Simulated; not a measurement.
# SiO₂: a line through a two-coordinate scan

How does the energy of SiO2 (P3_121, No. 152; 9 atoms in the cell) vary with volume per atom, at c/a of the conventional cell = 1.070?

Method: DFT PBEsol, scalar-relativistic, plane waves, PAW.

16 further runs of the same task are left out: 16 set aside as unsound or not needed. Runs told in other sessions of the task aren't counted.

## Step 1: The starting structure

The structure is trigonal, space group P3_121 (No. 152). The conventional cell has a = 4.951 Å, b = 4.951 Å, c = 5.443 Å, α = 90.00°, β = 90.00°, γ = 120.00°. Si (site symmetry 2) is surrounded by 4 O at 1.62 Å. Around O (site symmetry 1) lie 2 Si at 1.62 Å.

As a file:

```cif
data_structure
_symmetry_space_group_name_H-M 'P 1'
_symmetry_Int_Tables_number 1
_cell_length_a 4.9509
_cell_length_b 4.9509
_cell_length_c 5.4430
_cell_angle_alpha 90.000
_cell_angle_beta 90.000
_cell_angle_gamma 120.000
_cell_volume 115.54
loop_
_atom_site_label
_atom_site_type_symbol
_atom_site_fract_x
_atom_site_fract_y
_atom_site_fract_z
_atom_site_occupancy
Si1 Si 0.47057 0.00000 0.33333 1
Si2 Si 0.00000 0.47057 0.66667 1
Si3 Si 0.52943 0.52943 0.00000 1
O1 O 0.41263 0.26664 0.21425 1
O2 O 0.73336 0.14600 0.54758 1
O3 O 0.85400 0.58737 0.88092 1
O4 O 0.26664 0.41263 0.78575 1
O5 O 0.14600 0.73336 0.45242 1
O6 O 0.58737 0.85400 0.11908 1
```

This cell was relaxed beforehand with the same method: volume 12.84 Å³/atom, gap on the mesh 5.72 eV.

## Step 2: The scan

The energy is mapped over volume and the cell's shape.

The axes are (1) volume per atom: 7 values from 11.30 to 14.38 Å³; (2) c/a of the conventional cell: 7 values from 1.015 to 1.191.

Nothing else is relaxed (fractional coordinates fixed). Energies count from the relaxed crystal. Points are written as (first, second).

## Step 3: Point (11.30 Å³, 1.070)

The input, input.yaml:

```yaml
crystal:
  lattice:
    - [4.7867744988, 0.0, 0.0]
    - [-2.3933872494, 4.1454683182, 0.0]
    - [0.0, 0.0, 5.1237634235]
  atoms:
    - { symbol: Si, position: [0.4705729289, 0.0, 0.3333333333] }
    - { symbol: Si, position: [0.0, 0.4705729289, 0.6666666667] }
    - { symbol: Si, position: [0.5294270711, 0.5294270711, 0.0] }
    - { symbol: O, position: [0.4126348346, 0.2666388283, 0.2142498562] }
    - { symbol: O, position: [0.7333611717, 0.1459960063, 0.5475831895] }
    - { symbol: O, position: [0.8540039937, 0.5873651654, 0.8809165228] }
    - { symbol: O, position: [0.2666388283, 0.4126348346, 0.7857501438] }
    - { symbol: O, position: [0.1459960063, 0.7333611717, 0.4524168105] }
    - { symbol: O, position: [0.5873651654, 0.8540039937, 0.1190834772] }
basis:
  ecutwfc: 520.0
kpoints:
  mp_grid: { grid: [6, 6, 6] }
hamiltonian:
  xc: pbesol
  pseudopotentials: { kind: paw, paw: { folder: soft_1 } }
scf:
  occupations: { method: gaussian, width: 0.05 }
output:
  forces: true
  stress: true
  eigenvalues: true
```

Started as:

```bash
> dft run input.yaml --threads 2 --pin off --max-ram 4096MiB --backend cpu --events-out ev --progress --plain --runs-dir out
```

Output (excerpt; [...] marks lines left out):

```text
Warning: <dir> the record states the generating functional pbe (its physics header spells it `PBE`), which answers neither for hamiltonian.xc's functional nor for the pbesol family's — results may be inconsistent (PPs are generated against a specific XC)
[...]
Warning: RAYON_NUM_THREADS=2 ignored (pool sized by the plan → 2); use --threads N
[...]
Pseudopotentials: kind: paw
Pseudopotential: Si, paw, valence charge 4, recommended cutoff 420 eV (normal), <dir>
Pseudopotential: O, paw, valence charge 6, recommended cutoff 420 eV (normal), <dir>
Functional definition: PBEsol
[...]
Crystal: 9 atoms, lattice volume = 101.673 Å³
Basis set: ecut = 520 eV, 2689 PW (Γ), exchange–correlation on 72×72×80 points (8 copies of the dense FFT grid, shifted against one another)
Bands: 33, of which v1, the nominal top of the filled ones, is band 24 counted from 1 (23 counted from 0)
Symmetry: 6 space group operations
Space group: P3121 (ITA 152), of the structure as read, at distance tolerance 4.7e-5 Å
k-points: 34 of 216 (time reversal used)
[...]
SCF iter   1: F=—  HF=-5244.291646 eV  |F-HF|=—  |Δ(HF+E_count)|=         —  Δρ=1.46e-1  dr2=1.85e1  ethr=3.10e-3  ⟨swp⟩=7.3  Hψ=6046  notcnv=0  defer=16
[...]
SCF iter   8: F=-5238.660555 eV  HF=-5238.660555 eV  |F-HF|=7.77e-9  |Δ(HF+E_count)|=   5.53e-7  Δρ=3.78e-6  dr2=1.35e-8  ethr=2.08e-10  ⟨swp⟩=12.7  Hψ=6192  notcnv=0
[...]
SCF converged after 8 iterations
Free energy (F): -5238.660555 eV
[...]
E sigma→0 (E₀):  -5238.660555 eV
Fermi energy:    6.698287 eV
[...]
--- Forces (eV/Å), atoms counted from 1 ---
  atom   1  Si    -0.68673480     0.00000000    -0.00000000
  atom   2  Si     0.34336740    -0.59472978     0.00000000
  atom   3  Si     0.34336740     0.59472978     0.00000000
  atom   4  O     -1.23648660    -0.32588474     1.19851909
  atom   5  O      0.90046776    -0.90788644     1.19851909
  atom   6  O      0.33601884     1.23377117     1.19851909
  atom   7  O      0.33601884    -1.23377117    -1.19851909
  atom   8  O     -1.23648660     0.32588474    -1.19851909
[...]
--- Stress (GPa, compression-positive) ---
       29.813633      -0.000000       0.000000
       -0.000000      29.813633      -0.000000
        0.000000      -0.000000      34.068291
  P = ⅓ Tr σ = 31.2319 GPa (312.319 kbar)
--- Band table (eV; the first three rows and the last of 34) ---
[...]
```

Wall time 14 s (2 threads of Arm Neoverse N1, shared host); peak memory 0.39 GiB.

Energy on the map's scale: 138 meV/atom.

## Step 4: The run at (11.81 Å³, 1.070)

input.yaml: that of step 3 with these lines changed.

```diff
@@ -2,5 +2,5 @@
   lattice:
-    - [4.7867744988, 0.0, 0.0]
-    - [-2.3933872494, 4.1454683182, 0.0]
-    - [0.0, 0.0, 5.1237634235]
+    - [4.858297986, 0.0, 0.0]
+    - [-2.429148993, 4.207409475, 0.0]
+    - [0.0, 0.0, 5.2003221642]
   atoms:
```

Started as:

```bash
> dft run input.yaml --threads 2 --pin off --max-ram 4096MiB --backend cpu --events-out ev --progress --plain --runs-dir out
```

Output (excerpt; [...] marks lines left out):

```text
[...]
SCF converged after 8 iterations
Free energy (F): -5239.374586 eV
[...]
E sigma→0 (E₀):  -5239.374586 eV
Fermi energy:    6.137767 eV
[...]
--- Forces (eV/Å), atoms counted from 1 ---
  atom   1  Si    -0.57382194     0.00000000    -0.00000000
  atom   2  Si     0.28691097    -0.49694438     0.00000000
  atom   3  Si     0.28691097     0.49694438    -0.00000000
  atom   4  O     -0.69455505    -0.31043361     0.83522667
  atom   5  O      0.61612092    -0.44628551     0.83522667
  atom   6  O      0.07843413     0.75671912     0.83522667
  atom   7  O      0.07843413    -0.75671912    -0.83522667
  atom   8  O     -0.69455505     0.31043361    -0.83522667
[...]
--- Stress (GPa, compression-positive) ---
       17.321512       0.000000       0.000000
        0.000000      17.321512       0.000000
        0.000000       0.000000      21.322483
  P = ⅓ Tr σ = 18.6552 GPa (186.552 kbar)
--- Band table (eV; the first three rows and the last of 34) ---
[...]
```

It took 15 s on 2 threads of Arm Neoverse N1, shared host; peak memory 0.4 GiB.

That is 58 meV/atom from the zero.

## Step 5: Point (12.32 Å³, 1.070)

input.yaml: that of step 4 with these lines changed.

```diff
@@ -2,5 +2,5 @@
   lattice:
-    - [4.858297986, 0.0, 0.0]
-    - [-2.429148993, 4.207409475, 0.0]
-    - [0.0, 0.0, 5.2003221642]
+    - [4.9276420845, 0.0, 0.0]
+    - [-2.4638210422, 4.2674632259, 0.0]
+    - [0.0, 0.0, 5.2745480872]
   atoms:
```

Started as:

```bash
> dft run input.yaml --threads 2 --pin off --max-ram 4096MiB --backend cpu --events-out ev --progress --plain --runs-dir out
```

Output (excerpt; [...] marks lines left out):

```text
Warning: <dir> the record states the generating functional pbe (its physics header spells it `PBE`), which answers neither for hamiltonian.xc's functional nor for the pbesol family's — results may be inconsistent (PPs are generated against a specific XC)
[...]
Warning: RAYON_NUM_THREADS=2 ignored (pool sized by the plan → 2); use --threads N
[...]
[... 4 set-up lines as earlier in the session ...]
[...]
Crystal: 9 atoms, lattice volume = 110.916 Å³
Basis set: ecut = 520 eV, 3001 PW (Γ), exchange–correlation on 80×80×80 points (8 copies of the dense FFT grid, shifted against one another)
Bands: 33, of which v1, the nominal top of the filled ones, is band 24 counted from 1 (23 counted from 0)
[... 1 set-up line as earlier in the session ...]
Space group: P3121 (ITA 152), of the structure as read, at distance tolerance 4.8e-5 Å
k-points: 34 of 216 (time reversal used)
[...]
SCF iter   8: F=-5239.759615 eV  HF=-5239.759615 eV  |F-HF|=1.16e-8  |Δ(HF+E_count)|=   7.21e-7  Δρ=3.52e-6  dr2=1.41e-8  ethr=2.08e-10  ⟨swp⟩=14.3  Hψ=6587  notcnv=0
[...]
SCF converged after 8 iterations
Free energy (F): -5239.759615 eV
[...]
E sigma→0 (E₀):  -5239.759615 eV
Fermi energy:    5.607445 eV
[...]
--- Forces (eV/Å), atoms counted from 1 ---
  atom   1  Si    -0.47179520     0.00000000     0.00000000
  atom   2  Si     0.23589760    -0.40858663    -0.00000000
  atom   3  Si     0.23589760     0.40858663     0.00000000
  atom   4  O     -0.23602108    -0.29690848     0.52635315
  atom   5  O      0.37514082    -0.05594601     0.52635315
  atom   6  O     -0.13911975     0.35285449     0.52635315
  atom   7  O     -0.13911975    -0.35285449    -0.52635315
  atom   8  O     -0.23602108     0.29690848    -0.52635315
[...]
--- Stress (GPa, compression-positive) ---
        7.155404       0.000000       0.000000
       -0.000000       7.155404       0.000000
        0.000000       0.000000      10.929010
  P = ⅓ Tr σ = 8.4133 GPa (84.133 kbar)
--- Band table (eV; the first three rows and the last of 34) ---
[...]
```

It took 15 s on 2 threads of Arm Neoverse N1, shared host; peak memory 0.41 GiB.

On the map this point reads 16 meV/atom.

## Step 6: Point (12.84 Å³, 1.070)

input.yaml: that of step 5 with these lines changed.

```diff
@@ -2,5 +2,5 @@
   lattice:
-    - [4.9276420845, 0.0, 0.0]
-    - [-2.4638210422, 4.2674632259, 0.0]
-    - [0.0, 0.0, 5.2745480872]
+    - [4.9951998585, 0.0, 0.0]
+    - [-2.4975999292, 4.3259699744, 0.0]
+    - [0.0, 0.0, 5.3468619285]
   atoms:
```

Started as:

```bash
> dft run input.yaml --threads 2 --pin off --max-ram 4096MiB --backend cpu --events-out ev --progress --plain --runs-dir out
```

Output (excerpt; [...] marks lines left out):

```text
[...]
SCF converged after 8 iterations
Free energy (F): -5239.877504 eV
[...]
E sigma→0 (E₀):  -5239.877504 eV
Fermi energy:    5.100626 eV
[...]
--- Forces (eV/Å), atoms counted from 1 ---
  atom   1  Si    -0.37902790     0.00000000    -0.00000000
  atom   2  Si     0.18951395    -0.32824779    -0.00000000
  atom   3  Si     0.18951395     0.32824779     0.00000000
  atom   4  O      0.15313148    -0.28502778     0.26286676
  atom   5  O      0.17027556     0.27512964     0.26286676
  atom   6  O     -0.32340704     0.00989814     0.26286676
  atom   7  O     -0.32340704    -0.00989814    -0.26286676
  atom   8  O      0.15313148     0.28502778    -0.26286676
[...]
--- Stress (GPa, compression-positive) ---
       -1.152403       0.000000       0.000000
        0.000000      -1.152403       0.000000
        0.000000       0.000000       2.415760
  P = ⅓ Tr σ = 0.0370 GPa (0.370 kbar)
--- Band table (eV; the first three rows and the last of 34) ---
[...]
```

It took 16 s on 2 threads of Arm Neoverse N1, shared host; peak memory 0.41 GiB.

On the map this point reads 2.6 meV/atom.

## Step 7: Point (13.35 Å³, 1.070)

input.yaml: that of step 6 with these lines changed.

```diff
@@ -2,5 +2,5 @@
   lattice:
-    - [4.9951998585, 0.0, 0.0]
-    - [-2.4975999292, 4.3259699744, 0.0]
-    - [0.0, 0.0, 5.3468619285]
+    - [5.0608856478, 0.0, 0.0]
+    - [-2.5304428239, 4.3828555366, 0.0]
+    - [0.0, 0.0, 5.4171719974]
   atoms:
```

Started as:

```bash
> dft run input.yaml --threads 2 --pin off --max-ram 4096MiB --backend cpu --events-out ev --progress --plain --runs-dir out
```

Output (excerpt; [...] marks lines left out):

```text
Warning: <dir> the record states the generating functional pbe (its physics header spells it `PBE`), which answers neither for hamiltonian.xc's functional nor for the pbesol family's — results may be inconsistent (PPs are generated against a specific XC)
[...]
Warning: RAYON_NUM_THREADS=2 ignored (pool sized by the plan → 2); use --threads N
[...]
[... 4 set-up lines as earlier in the session ...]
[...]
Crystal: 9 atoms, lattice volume = 120.159 Å³
Basis set: ecut = 520 eV, 3213 PW (Γ), exchange–correlation on 80×80×90 points (8 copies of the dense FFT grid, shifted against one another)
Bands: 33, of which v1, the nominal top of the filled ones, is band 24 counted from 1 (23 counted from 0)
[... 1 set-up line as earlier in the session ...]
Space group: P3121 (ITA 152), of the structure as read, at distance tolerance 4.9e-5 Å
k-points: 34 of 216 (time reversal used)
[...]
SCF iter   8: F=-5239.776858 eV  HF=-5239.776858 eV  |F-HF|=1.46e-8  |Δ(HF+E_count)|=   6.78e-7  Δρ=2.59e-6  dr2=9.16e-9  ethr=2.08e-10  ⟨swp⟩=14.0  Hψ=6433  notcnv=0
[...]
SCF converged after 8 iterations
Free energy (F): -5239.776858 eV
[...]
E sigma→0 (E₀):  -5239.776858 eV
Fermi energy:    4.615645 eV
[...]
--- Forces (eV/Å), atoms counted from 1 ---
  atom   1  Si    -0.29474725     0.00000000     0.00000000
  atom   2  Si     0.14737362    -0.25525861     0.00000000
  atom   3  Si     0.14737362     0.25525861     0.00000000
  atom   4  O      0.48188014    -0.27461879     0.03904466
  atom   5  O     -0.00311322     0.55462983     0.03904466
  atom   6  O     -0.47876691    -0.28001104     0.03904466
  atom   7  O     -0.47876691     0.28001104    -0.03904466
  atom   8  O      0.48188014     0.27461879    -0.03904466
[...]
--- Stress (GPa, compression-positive) ---
       -7.915869       0.000000       0.000000
        0.000000      -7.915869       0.000000
        0.000000       0.000000      -4.533335
  P = ⅓ Tr σ = -6.7884 GPa (-67.884 kbar)
--- Band table (eV; the first three rows and the last of 34) ---
[...]
```

Wall time 14 s (2 threads of Arm Neoverse N1, shared host); peak memory 0.42 GiB.

Energy on the map's scale: 14 meV/atom.

## Step 8: The run at (14.38 Å³, 1.070)

input.yaml: that of step 7 with these lines changed.

```diff
@@ -2,5 +2,5 @@
   lattice:
-    - [5.0608856478, 0.0, 0.0]
-    - [-2.5304428239, 4.3828555366, 0.0]
-    - [0.0, 0.0, 5.4171719974]
+    - [5.1874598957, 0.0, 0.0]
+    - [-2.5937299478, 4.4924720508, 0.0]
+    - [0.0, 0.0, 5.5526570724]
   atoms:
```

Started as:

```bash
> dft run input.yaml --threads 2 --pin off --max-ram 4096MiB --backend cpu --events-out ev --progress --plain --runs-dir out
```

Output (excerpt; [...] marks lines left out):

```text
Warning: <dir> the record states the generating functional pbe (its physics header spells it `PBE`), which answers neither for hamiltonian.xc's functional nor for the pbesol family's — results may be inconsistent (PPs are generated against a specific XC)
[...]
Warning: RAYON_NUM_THREADS=2 ignored (pool sized by the plan → 2); use --threads N
[...]
[... 4 set-up lines as earlier in the session ...]
[...]
Crystal: 9 atoms, lattice volume = 129.402 Å³
Basis set: ecut = 520 eV, 3513 PW (Γ), exchange–correlation on 80×80×90 points (8 copies of the dense FFT grid, shifted against one another)
Bands: 33, of which v1, the nominal top of the filled ones, is band 24 counted from 1 (23 counted from 0)
[... 1 set-up line as earlier in the session ...]
Space group: P3121 (ITA 152), of the structure as read, at distance tolerance 5.1e-5 Å
k-points: 34 of 216 (time reversal used)
[...]
SCF iter   8: F=-5239.074251 eV  HF=-5239.074251 eV  |F-HF|=1.71e-8  |Δ(HF+E_count)|=   4.72e-7  Δρ=2.41e-6  dr2=8.39e-9  ethr=2.08e-10  ⟨swp⟩=14.9  Hψ=6449  notcnv=0
[...]
SCF converged after 8 iterations
Free energy (F): -5239.074251 eV
[...]
E sigma→0 (E₀):  -5239.074251 eV
Fermi energy:    3.701505 eV
[...]
--- Forces (eV/Å), atoms counted from 1 ---
  atom   1  Si    -0.14756644     0.00000000     0.00000000
  atom   2  Si     0.07378322    -0.12779629    -0.00000000
  atom   3  Si     0.07378322     0.12779629    -0.00000000
  atom   4  O      0.99298344    -0.25737120    -0.31211644
  atom   5  O     -0.27360172     0.98863448    -0.31211644
  atom   6  O     -0.71938172    -0.73126329    -0.31211644
  atom   7  O     -0.71938172     0.73126329     0.31211644
  atom   8  O      0.99298344     0.25737120     0.31211644
[...]
--- Stress (GPa, compression-positive) ---
      -17.891410      -0.000000      -0.000000
       -0.000000     -17.891410       0.000000
       -0.000000       0.000000     -14.831769
  P = ⅓ Tr σ = -16.8715 GPa (-168.715 kbar)
--- Band table (eV; the first three rows and the last of 34) ---
[...]
```

It took 15 s on 2 threads of Arm Neoverse N1, shared host; peak memory 0.43 GiB.

On the map this point reads 92 meV/atom.

## Step 9: Results

```
volume per atom (Å³)  step  energy (meV/atom)  slope (meV/atom per Å³)  pressure (GPa)  band gap on the k-mesh (eV)  largest force on an atom (eV/Å)
               11.30     3                138                     −195            31.2                         6.51                             1.75
               11.81     4                 58                     −116            18.7                         6.25                             1.13
               12.32     5                 16                      −53             8.4                         5.98                             0.65
               12.84     6                2.6                        0             0.0                         5.70                             0.42
               13.35     7                 14                       42            −6.8                         5.40                             0.56
               13.87     –                 45                       77           −12.4                         5.10                             0.82
               14.38     8                 92                      105           −16.9                         4.78                             1.07
```

Energies count from the relaxed crystal. Rows without a step come from runs not printed here or follow by symmetry. Slopes come from the forces (and the stress, where the cell changes), not from differences of energies.

**Reading.** Of the points computed the energy is lowest at 12.84 Å³, 2.6 meV/atom from the zero. Energies and slopes round the minimum, fitted together, put the minimum at 12.840 Å³, with a curvature of about 92 meV/atom per (Å³)². V·d²E/dV² there is about 190 GPa, a bulk modulus under this line's constraint. The well is lopsided: two grid steps out, the energy rises by 56 meV/atom towards smaller values and 42 meV/atom towards larger ones. The highest point computed, at 11.30 Å³, lies 135 meV/atom above the lowest. This is one cut through a surface in two coordinates; the map's lowest point lies off it. A rigid map gives upper bounds: relaxing the other coordinates can only lower a point.

The gaps are Kohn-Sham values of a semilocal functional, not quasiparticle or optical gaps. Such gaps usually fall short of the measured ones.
